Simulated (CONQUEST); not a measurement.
Sn:

```xyz
4
Lattice="4.5726 0.0000 0.0000 0.0000 4.5726 0.0000 0.0000 0.0000 6.4667" Properties=species:S:1:pos:R:3 pbc="T T T"
Sn    0.0000    2.2863    1.6167
Sn    2.2863    0.0000    4.8500
Sn    0.0000    0.0000    3.2333
Sn    2.2863    2.2863    0.0000
```

This isn't the form of Sn at room conditions, which is tetragonal (white tin).

```yaml
Program: CONQUEST 1.3
Task: single point
Functional: PBE
Potentials_or_basis: PseudoDojo NC PBE, DZP, grid cutoff 120 Ha
k_mesh: 6 × 6 × 4
Occupations: fermi-dirac, width 0.05 eV
Spin: no spin polarisation
```

On this cell: pressure 3.7 GPa; largest force zero by symmetry; band gap on the k mesh none (metal or under the smearing width).

The same run follows on a disturbed copy (atoms moved at random, drawn with an rms of 0.05 Å):

```
Sn
1.0
     4.57264    0.00000    0.00000
     0.00000    4.57264    0.00000
     0.00000    0.00000    6.46669
Sn
4
Direct
  0.01776 0.49615 0.25517
  0.51776 0.99615 0.75517
  0.00185 0.99283 0.50184
  0.50185 0.49283 0.00184
```

**Question.** What changes?

**Answer.** The energy (extrapolated to zero smearing) moves by +11.9 meV/atom; pressure 3.8 GPa; largest force 0.601 eV/Å; band gap on the k mesh none (metal or under the smearing width).

Forces in eV/Å, atoms in the order of the input:
```
Sn  -0.573 -0.127 -0.109
Sn  -0.573 -0.127 -0.109
Sn   0.574  0.135  0.113
Sn   0.574  0.135  0.113
```

Caveats: the basis of atomic orbitals isn't converged, which shifts pressures, moduli and gaps; the run breaks the cell's symmetry a little (some runs).

Of two timed runs behind this (PBE single point), the shorter took 45 s of wall time and the longer 46 s, on one thread of Intel Xeon Platinum 8488C (Sapphire Rapids). Launch command: `Conquest`. The hosts were shared with other jobs.
